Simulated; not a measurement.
## In2O3 with Ga replacing In: gradients before and after relaxing the atoms

Start: a supercell of In2O3 (corundum type, R-3c) built from a COD entry, with all atoms left at the host's positions.

Space group R3:H (No. 146); a = 10.9740, c = 14.5100 Å, γ = 120.00°.

```
site  Wyckoff  site symmetry       x       y       z
  Ga       3a             3.  0.0000  0.0000  0.3573
 In2       9b              1  0.1667  0.8333  0.6906
 In5       3a             3.  0.0000  0.0000  0.1427
 In6       9b              1  0.1667  0.8333  0.4760
 In9       3a             3.  0.0000  0.0000  0.6427
In10       9b              1  0.8333  0.1667  0.3094
In13       3a             3.  0.0000  0.0000  0.8573
In14       9b              1  0.8333  0.1667  0.5240
 O17       9b              1  0.8157  0.9823  0.5833
 O18       9b              1  0.3157  0.4823  0.5833
 O19       9b              1  0.1490  0.1490  0.2500
 O20       9b              1  0.3157  0.9823  0.5833
 O29       9b              1  0.1843  0.0177  0.4167
 O30       9b              1  0.6843  0.5177  0.4167
 O31       9b              1  0.8510  0.8510  0.7500
 O32       9b              1  0.6843  0.0177  0.4167
```

One atom of each set is listed; the run and its k-mesh use a cell of 40 atoms with edges of 7.97, 7.97, 7.97 Å.

Computed with an electronic-structure code: DFT, PBE, plane waves and PAW, scalar-relativistic, 420 eV cutoff, Γ-centred 3×3×3 k-points, Fermi–Dirac smearing 0.01 eV.

The largest force at the start is 1.7 eV/Å. Relaxing the ions at fixed cell moves them by 0.153 Å at most (atom 37, O) and 0.058 Å rms.

```csv
site,moved (Å),first shell before,first shell after,V_zz before (10²¹ V/m²),η before
Ga,0.037,6 O at 2.12–2.26 Å,6 O at 1.98–2.14 Å,2.15,0.00
In2,0.009,6 O at 2.12–2.26 Å,6 O at 2.12–2.26 Å,4.83,0.01
In5,0.016,6 O at 2.12–2.26 Å,6 O at 2.14–2.25 Å,4.81,0.00
In6,0.055,6 O at 2.12–2.26 Å,6 O at 2.12–2.30 Å,4.78,0.05
In10,0.046,6 O at 2.12–2.26 Å,6 O at 2.12–2.28 Å,4.88,0.01
In14,0.015,6 O at 2.12–2.26 Å,6 O at 2.11–2.35 Å,4.83,0.08
O19,0.104,"3 In at 2.12–2.26 Å, 1 Ga at 2.26 Å","3 In at 2.12–2.25 Å, 1 Ga at 2.14 Å",-4.51,0.46
O29,0.153,"3 In at 2.12–2.26 Å, 1 Ga at 2.12 Å","1 Ga at 1.98 Å, 3 In at 2.14–2.35 Å",-5.57,0.84
O30,0.033,4 In at 2.12–2.26 Å,4 In at 2.12–2.28 Å,-4.55,0.52
O32,0.035,4 In at 2.12–2.26 Å,4 In at 2.12–2.26 Å,-4.53,0.53
```

Problem. What are V_zz and η after the relaxation?

Solution. 

| site | V_zz after | η after | change of V_zz |
| --- | --- | --- | --- |
| Ga | 2.57 | 0.00 | +0.42 |
| In2 | 4.12 | 0.10 | -0.71 |
| In5 | 3.12 | 0.00 | -1.69 |
| In6 | 5.28 | 0.30 | +0.50 |
| In10 | 5.13 | 0.52 | +0.25 |
| In14 | 5.86 | 0.53 | +1.03 |
| O19 | -4.35 | 0.35 | +0.16 |
| O29 | -5.28 | 0.83 | +0.29 |
| O30 | -4.74 | 0.44 | -0.19 |
| O32 | -4.14 | 0.58 | +0.39 |

The largest change of V_zz is on In5, from 4.81 to 3.12. The whole tensor moves most on In14, by 3.55 along its most changed direction. In per cent, |V_zz| changes by +20 on Ga, -35 to +21 on In, -9 to +4 on O (all sites that start above 0.5). Where |V_zz| stays above 0.1, η moves most on In10, from 0.01 to 0.52. The table leaves out 6 of the 16 sites, with |V_zz| up to 5.33; their tensors move by 0.49 at most along any direction. The statements above cover all sites. The host's own positions weren't relaxed first, so part of the change far from the defect can be the host's relaxation.

The defect repeats with the cell of 40 atoms, so it feels its images: sites between two images don't show the values beside a lone defect, and zeros or small values of η there can come from the images' arrangement. In and O carry a gradient in the pure host already, so the values there aren't the defect's effect alone. Without spin–orbit coupling (the program notes it for In) the gradients can shift by some per cent, and by up to a factor of two, as the program warns.
Before: The cell keeps the host's lattice, where the PBE pressure is 6 GPa. The neighbours have not yet relaxed around the defect (largest force 1.7 eV/Å), so a real crystal will differ.
After: The relaxation keeps the site symmetry 3 of the start, so the impurity can move only along its axis; a start off the site could end lower. The cell keeps the host's lattice, where the PBE pressure is 5 GPa.

Of two timed runs behind this (inputs of 40 atoms), the shorter took 2.5 min of wall time and the longer 11 min, on one thread of Arm Neoverse V1. Launch command: `dft run input.yaml --threads 1 --pin off --max-ram 3072MiB --backend cpu --events-out ev --progress --plain --runs-dir out`. The machines were shared, so the times are rough. The program was a development build.
